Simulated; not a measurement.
Calculated 17O NMR of the central transition for La2CO5

Cell: a Materials Project structure (computed, not necessarily an observed phase), taken as it stands.

```
La C O
1.0
    15.98046    0.00000    0.00000
     0.00000    3.53674    2.07316
     0.00000   -3.53674    2.07316
La C O
4 2 10
Direct
  0.40528 0.66532 0.33245
  0.59472 0.33245 0.66532
  0.90528 0.33245 0.66532
  0.09472 0.66532 0.33245
  0.25000 0.13506 0.06755
  0.75000 0.06755 0.13506
  0.32178 0.96374 0.98117
  0.67822 0.98117 0.96374
  0.82178 0.98117 0.96374
  0.17822 0.96374 0.98117
  0.94313 0.66546 0.33078
  0.05687 0.33078 0.66546
  0.44313 0.33078 0.66546
  0.55687 0.66546 0.33078
  0.25000 0.49533 0.24946
  0.75000 0.24946 0.49533
```

Atom numbers follow the list; atoms alike are taken as one site, whose name carries the number of the first.

Computed with an electronic-structure code: DFT, r2SCAN, plane waves and PAW, scalar-relativistic, 500 eV cutoff, Γ-centred 2×7×7 k-points, Fermi–Dirac smearing 0.02 eV.

17O has I = 5/2 and Q = -25.58 mb (Pyykkö 2018); at 23.5 T its Larmor frequency is ν₀ = 135.7 MHz. Only the quadrupole interaction is simulated: positions count from each site's isotropic chemical shift, and J coupling is left out, as are shift anisotropy and dipolar coupling, which fast spinning averages.

(1) Simulate the second-order pattern (fast magic-angle spinning, Gaussian broadening 0.5 kHz) of site O7 (1 C at 1.30 Å; also 3 La at 2.66–2.84 Å).

Answers

(1) The calculation gives C_Q = -7.85 MHz and η = 0.88, so ν_Q = 1.18 MHz and the centre of gravity lies at -25.3 ppm (-3.44 kHz).

(offset (kHz), height): (-8.124, 0), (-7.847, 2), (-7.571, 7), (-7.294, 13), (-7.017, 18), (-6.740, 19), (-6.463, 20), (-6.186, 21), (-5.909, 23), (-5.632, 24), (-5.355, 25), (-5.079, 28), (-4.802, 31), (-4.525, 41), (-4.248, 67), (-3.971, 94), (-3.694, 100), (-3.417, 92), (-3.140, 74), (-2.863, 60), (-2.587, 52), (-2.310, 46), (-2.033, 42), (-1.756, 39), (-1.479, 36), (-1.202, 34), (-0.925, 32), (-0.648, 31), (-0.371, 28), (-0.095, 18), (0.182, 5), (0.459, 1)

The largest force is 0.7 eV/Å, so the atoms aren't at the calculated equilibrium and relaxing them would move these values. Without spin–orbit coupling (the program notes it for La) the gradients can shift by some per cent, and by up to a factor of two, as the program warns.

The run took 3.5 min of wall time (3.5 min of CPU time) and 1.2 GiB at its peak, on 1 thread of AMD EPYC 7R43 64-Core Processor (Zen 3) (x86_64; 50 cores open to the job, memory cap 2.5 GiB, no GPU), a shared host with a load of 0.5 a core.
